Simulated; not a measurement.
Relaxed structure of Al(CH3)2H on the (111) surface of Al, one molecule per 61.8 Å² (the molecule's atoms stand last):

```yaml
crystal:
  lattice:
    - [8.44864, 0.00000, 0.00000]
    - [-4.22432, 7.31673, 0.00000]
    - [0.00000, 0.00000, 24.16146]
  atoms:
    - { symbol: Al, position: [0.22222, 0.11111, 0.33111] }
    - { symbol: Al, position: [0.22222, 0.44444, 0.33111] }
    - { symbol: Al, position: [0.22222, 0.77778, 0.33111] }
    - { symbol: Al, position: [0.55556, 0.11111, 0.33111] }
    - { symbol: Al, position: [0.55556, 0.44444, 0.33111] }
    - { symbol: Al, position: [0.55556, 0.77778, 0.33111] }
    - { symbol: Al, position: [0.88889, 0.11111, 0.33111] }
    - { symbol: Al, position: [0.88889, 0.44444, 0.33111] }
    - { symbol: Al, position: [0.88889, 0.77778, 0.33111] }
    - { symbol: Al, position: [0.44410, 0.22154, 0.43005] }
    - { symbol: Al, position: [0.44493, 0.55703, 0.42906] }
    - { symbol: Al, position: [0.44567, 0.88605, 0.42897] }
    - { symbol: Al, position: [0.78075, 0.22194, 0.42940] }
    - { symbol: Al, position: [0.78026, 0.55685, 0.42924] }
    - { symbol: Al, position: [0.77981, 0.88919, 0.42920] }
    - { symbol: Al, position: [0.11245, 0.22109, 0.42945] }
    - { symbol: Al, position: [0.11533, 0.55673, 0.42916] }
    - { symbol: Al, position: [0.11197, 0.88958, 0.42944] }
    - { symbol: Al, position: [0.67074, 0.33414, 0.52650] }
    - { symbol: Al, position: [0.66723, 0.66523, 0.52723] }
    - { symbol: Al, position: [0.66806, 0.99924, 0.52710] }
    - { symbol: Al, position: [0.00214, 0.33176, 0.52662] }
    - { symbol: Al, position: [0.00111, 0.66654, 0.52621] }
    - { symbol: Al, position: [0.99484, 0.99583, 0.53786] }
    - { symbol: Al, position: [0.33627, 0.33478, 0.52682] }
    - { symbol: Al, position: [0.33477, 0.66583, 0.52688] }
    - { symbol: Al, position: [0.33668, 0.99760, 0.52623] }
    - { symbol: Al, position: [0.24330, 0.10639, 0.62535] }
    - { symbol: C, position: [0.32885, 0.34733, 0.66116] }
    - { symbol: H, position: [0.28849, 0.32116, 0.70510] }
    - { symbol: H, position: [0.47886, 0.43145, 0.65974] }
    - { symbol: H, position: [0.27192, 0.42856, 0.64385] }
    - { symbol: C, position: [0.28914, 0.92545, 0.66366] }
    - { symbol: H, position: [0.25523, 0.92330, 0.70783] }
    - { symbol: H, position: [0.20686, 0.78609, 0.64730] }
    - { symbol: H, position: [0.43382, 0.96306, 0.66104] }
    - { symbol: H, position: [0.01111, 0.00445, 0.61111] }
```

These are results of DFT PBE+D3(BJ), scalar-relativistic, plane waves, PAW, not measurements. Plane waves to 420 eV, a k mesh through Γ of 3×3×1 on the computed 37-atom cell and Gaussian smearing (0.10 eV); no spin polarisation. The cell repeats along c with a dipole correction in the vacuum.

The slab and the molecular layer are also computed alone at these places. These parts run without spin polarisation, which overstates interaction and deformation alike where bonds are broken.

**Question.** How does the adsorption energy per molecule split into interaction and deformation?

**Answer.** E_ads = -1.426 eV: interaction of the rigid parts -2.082 eV, deformation of the slab +0.083 eV, deformation of the molecule with its lateral interactions +0.572 eV.

**Question.** How much charge moves across the plane at z = 13.88 Å, midway between slab and molecule?

**Answer.** About 0.04 electrons a cell move down to the slab; half the integral of |Δρ| is 0.71 e.

**Question.** How does the density difference (whole less rigid parts, positive where electrons gather), summed over the plane, run along c?

**Answer.**
```csv
z (Å),Δρ (e/Å)
6.11,0.005
6.26,0.006
6.56,0.007
6.71,0.006
6.86,0.004
7.16,-0.005
7.31,-0.013
7.46,-0.021
7.61,-0.026
7.90,-0.020
8.05,-0.009
8.20,0.005
8.50,0.026
8.65,0.029
8.80,0.028
9.10,0.015
9.25,0.005
9.40,-0.005
9.55,-0.014
9.84,-0.022
9.99,-0.019
10.14,-0.011
10.44,0.005
10.59,0.009
10.74,0.007
11.04,-0.009
11.19,-0.017
11.34,-0.022
11.63,-0.019
11.78,-0.009
11.93,0.005
12.08,0.022
12.38,0.042
12.53,0.037
12.68,0.020
12.98,-0.031
13.12,-0.047
13.27,-0.046
13.57,0.035
13.72,0.106
13.87,0.173
14.02,0.219
14.32,0.193
14.47,0.111
14.62,0.000
14.91,-0.192
15.06,-0.227
15.21,-0.217
15.51,-0.117
15.66,-0.060
15.81,-0.023
16.11,-0.010
16.26,-0.004
16.41,0.002
16.56,0.005
16.85,0.014
17.00,0.019
17.15,0.021
17.45,0.017
17.60,0.014
17.75,0.011
18.05,0.006
18.20,0.004
18.34,0.003
18.49,0.002
18.79,0.001
18.94,0.001
19.09,0.001
19.39,0.000
19.54,0.000
```

Wall-clock times, where recorded: PBE+D3(BJ) cell relaxation, 2.6 s on 2 threads; PBE+D3(BJ) single point (3 runs, 10 to 37 atoms), 3.5 to 13 s each on 4 threads; PBE+D3(BJ) relaxation (5 runs, 10 to 37 atoms), 14 s to 18 min each on 4 threads. They ran on Intel Xeon 6975P-C (Granite Rapids) or Intel Xeon Platinum 8488C (Sapphire Rapids). Launch command of the longest: `dft run input.yaml --threads 4 --pin off --max-ram 10240MiB --backend cpu --events-out ev --progress --plain --runs-dir out`. This isn't a like-for-like benchmark. The hosts were shared, and the program was a development build.
